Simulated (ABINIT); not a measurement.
# TaSeS (P3m1) in ABINIT: positron lifetime with PBEsol

Aim: the positron lifetime of TaSeS with PBEsol.

Everything below comes from runs of ABINIT 10.8.3 (patched build). Logs are shortened: lines on timing, memory, paths and dates and some standing lists are left out, and cuts for length are marked. The log counts tension as positive stress, the text compression.

**1. The structure**

It takes space group P3m1 (No. 156, trigonal). Conventional cell: a = 3.433 Å, b = 3.433 Å, c = 6.400 Å, α = 90.00°, β = 90.00°, γ = 120.00°. Ta (site symmetry 3m) has 3 S at 2.49 Å and 3 Se at 2.62 Å as nearest neighbours. Around Se (site symmetry 3m) lie 3 Ta at 2.62 Å. S (site symmetry 3m) has 3 Ta at 2.49 Å as nearest neighbours.

The cell comes from a database or a generator and needn't be the stable form of this composition.

**2. Positron lifetime, PBEsol**

run.abi reads:

```
ndtset 2

pp_dirpath "./"
pseudos "Ta.GGA_PBE-JTH.xml, Se.GGA_PBE-JTH.xml, S.GGA_PBE-JTH.xml"

acell 3.4333277683 3.4333277684 6.39995 Angstrom
rprim
     1.0000000000     0.0000000000     0.0000000000
    -0.5000000000     0.8660254038     0.0000000000
     0.0000000000     0.0000000000     1.0000000000
ntypat 3
znucl 73 34 16
natom 3
typat 1 2 3
xred
            0.0            0.0   0.0105970000
            2/3            1/3   0.7439080000
            1/3            2/3   0.2454950000

ecut 544.227725 eV
pawecutdg 40.0

ixc -116133

nstep 80

iomode 3
prteig 0
prtebands 0
prtwf 0

kptopt1 1
ngkpt1 6 6 3
nshiftk1 1
shiftk1 0.0 0.0 0.0
nband1 17
occopt1 3
tsmear1 0.05 eV
tolvrs1 1.0e-10
prtden1 1

positron2 1
ixcpositron2 11
getden2 1
kptopt2 0
nkpt2 1
kpt2 0.0 0.0 0.0
nband2 1
occopt2 2
occ2 1.0
posocc2 1.0
toldfe2 1.0e-7
nline2 10
nnsclo2 2
optforces2 0
optstress2 0
prtden2 0
```

Potentials or basis: JTH PAW PBE v2.0.

The run is started by

```
> abinit run.abi > log 2>&1
```

run.abo:

```text
.Version 10.8.3 of ABINIT
 DATASET    1 : space group P3 m 1 (#156); Bravais hP (primitive hexag.)
================================================================================
 Values of the parameters that define the memory need for DATASET  1.
     intxc =       0    ionmov =       0      iscf =      17    lmnmax =      18
     lnmax =       6     mgfft =      50  mpssoang =       3    mqgrid =    3444
     natom =       3  nloc_mem =       2    nspden =       1   nspinor =       1
    nsppol =       1      nsym =       6    n1xccc =       1    ntypat =       3
    occopt =       3   xclevel =       2
       mpw =        1908          nfft =       45000          nkpt =          17
 PAW method is used; the additional fine FFT grid is defined by:
   mgfftf=        72    nfftf =    115200
================================================================================
================================================================================

 DATASET    2 : space group P3 m 1 (#156); Bravais hP (primitive hexag.)
================================================================================
 Values of the parameters that define the memory need for DATASET  2.
     intxc =       0    ionmov =       0      iscf =      17    lmnmax =      18
     lnmax =       6     mgfft =      50  mpssoang =       3    mqgrid =    3444
     natom =       3  nloc_mem =       2    nspden =       1   nspinor =       1
    nsppol =       1      nsym =       6    n1xccc =       1    ntypat =       3
    occopt =       2   xclevel =       2
       mpw =         955          nfft =       45000          nkpt =           1
 PAW method is used; the additional fine FFT grid is defined by:
   mgfftf=        72    nfftf =    115200
================================================================================
================================================================================

--------------------------------------------------------------------------------
------------- Echo of variables that govern the present computation ------------
--------------------------------------------------------------------------------
 -outvars: echo values of preprocessed input variables --------
            acell      6.4880491826E+00  6.4880491828E+00  1.2094152720E+01 Bohr
              amu      1.80947900E+02  7.89600000E+01  3.20660000E+01
             ecut      2.00000000E+01 Hartree
           getden1          0
           getden2          1
              ixc     -116133
      ixcpositron1          1
      ixcpositron2         11
           jdtset        1    2
           kptopt1          1
           kptopt2          0
         kptrlatt        6    0    0      0    6    0      0    0    3
          kptrlen1     3.62824582E+01
          kptrlen2     3.00000000E+01
            natom           3
            nband1         17
            nband2          1
           ndtset           2
            ngfft          30      30      50
          ngfftdg          40      40      72
             nkpt1         17
             nkpt2          1
            nline1          4
            nline2         10
[... 404 lines left out ...]
   Plane-wave contribution to ann.rate with IPM (ns-1) =  4.11499692E+00
   Plane-wave core contrb. to ann.rate with IPM (ns-1) =  4.46330569E-02

      (*) IPM=Independent particle Model

================================================================================

 ----iterations are completed or convergence reached----

 Mean square residual over all n,k,spin=   38.667E-19; max=  38.667E-19
 reduced coordinates (array xred) for    3 atoms
       0.000000000000      0.000000000000      0.010597000000
       0.666666666667      0.333333333333      0.743908000000
       0.333333333333      0.666666666667      0.245495000000
 rms dE/dt=  0.0000E+00; max dE/dt=  0.0000E+00; dE/dt below (all hartree)
    1       0.000000000000      0.000000000000      0.000000000000
    2       0.000000000000      0.000000000000      0.000000000000
    3       0.000000000000      0.000000000000      0.000000000000

 cartesian coordinates (angstrom) at end:
    1      0.00000000000000     0.00000000000000     0.06782027015000
    2      1.71666388413333     0.99111635566879     4.76097400460000
    3     -0.00000000003333     1.98223271133758     1.57115572525000
 length scales=  6.488049182561  6.488049182750 12.094152719504 bohr
              =  3.433327768300  3.433327768400  6.399950000000 angstroms
 Fermi (or HOMO) energy (hartree) =  -0.38618   Average Vxc (hartree)=  -0.33511
 Eigenvalues (hartree) for nkpt=   1  k points:
 kpt#   1, nband=  1, wtk=  1.00000, kpt=  0.0000  0.0000  0.0000 (reduced coord)
  -0.38618

--- !EnergyTerms
iteration_state     : {dtset: 2, }
comment             : Components of total free energy in Hartree
kinetic             :  8.24839987416833E-02
local_psp           : -1.82045891396950E+00
PAW spherical_terms :  1.22627646654169E-02
positronic          : -1.72571215056240E+00
electronic          : -7.90182283025079E+01
electron_positron_interaction:  1.33953562999803E+00
total_energy        : -7.94044048230723E+01
total_energy_eV     : -2.16070392927286E+03
...

--- !EnergyTermsDC
iteration_state     : {dtset: 2, }
comment             : '"Double-counting" decomposition of free energy'
band_energy         : -3.86179378767924E-01
PAW spherical_terms :  0.00000000000000E+00
electron_positron_dc: -1.33953562999802E+00
positronic          : -1.72571500876595E+00
electronic          : -7.90182283025079E+01
electron_positron_interaction:  1.33953562999803E+00
total_energy_dc     : -7.94044076812759E+01
total_energy_dc_eV  : -2.16070400704854E+03
...

== END DATASET(S) ==============================================================
================================================================================

 -outvars: echo values of variables after computation  --------
            acell      6.4880491826E+00  6.4880491828E+00  1.2094152720E+01 Bohr
           etotal1    -7.9018228303E+01
           etotal2    -7.9404407681E+01
            fcart1    -1.1067097458E-28 -6.3895916966E-29 -2.4278873099E-03
                       5.5335487291E-29  4.1532346027E-28  9.1106086800E-03
                       5.5335487291E-29 -3.5142754330E-28 -6.6827213701E-03
            fcart2     9.9999999999E+99  9.9999999999E+99  9.9999999999E+99
                       9.9999999999E+99  9.9999999999E+99  9.9999999999E+99
                       9.9999999999E+99  9.9999999999E+99  9.9999999999E+99
            rprim      1.0000000000E+00  0.0000000000E+00  0.0000000000E+00
                      -5.0000000000E-01  8.6602540380E-01  0.0000000000E+00
                       0.0000000000E+00  0.0000000000E+00  1.0000000000E+00
           strten1     1.4030120783E-04  1.4030120647E-04  1.5699629350E-04
                       0.0000000000E+00  0.0000000000E+00  2.4314994988E-13
           strten2     9.9999999999E+99  9.9999999999E+99  9.9999999999E+99
                       9.9999999999E+99  9.9999999999E+99  9.9999999999E+99
           xangst      0.0000000000E+00  0.0000000000E+00  6.7820270150E-02
                       1.7166638841E+00  9.9111635567E-01  4.7609740046E+00
                      -3.3333324259E-11  1.9822327113E+00  1.5711557252E+00
             xred      0.0000000000E+00  0.0000000000E+00  1.0597000000E-02
                       6.6666666667E-01  3.3333333333E-01  7.4390800000E-01
                       3.3333333333E-01  6.6666666667E-01  2.4549500000E-01
 Calculation completed.
```

Run time: 19 s. Hardware: 1 thread of AMD EPYC 9R45 (Zen 5), shared host; peak memory 0.12 GiB.

What came out:

| Quantity | Value |
| --- | --- |
| Free energy | -2150.1955 eV |
| Pressure | -4.3 GPa |
| Largest force | 0.468 eV/Å |
| Band gap on the k mesh | none (metal or under the smearing width) |
| Positron lifetime, core in the independent-particle model | 243 ps |
| Positron lifetime | 241 ps |

Forces in eV/Å, atoms in the order of the input:
```
Ta   0.000  0.000 -0.125
Se   0.000  0.000  0.468
S    0.000  0.000 -0.344
```

Stress tensor (GPa, compression positive):
```
-4.13  0.00  0.00
 0.00 -4.13  0.00
 0.00  0.00 -4.62
```

Caveat: the PAW basis is incomplete for the positron; the PAW data sets were made with another functional, which shifts forces and pressure a little; this functional lacks dispersion, which binds the layers, so the pressure and a relaxed spacing across them are unreliable.
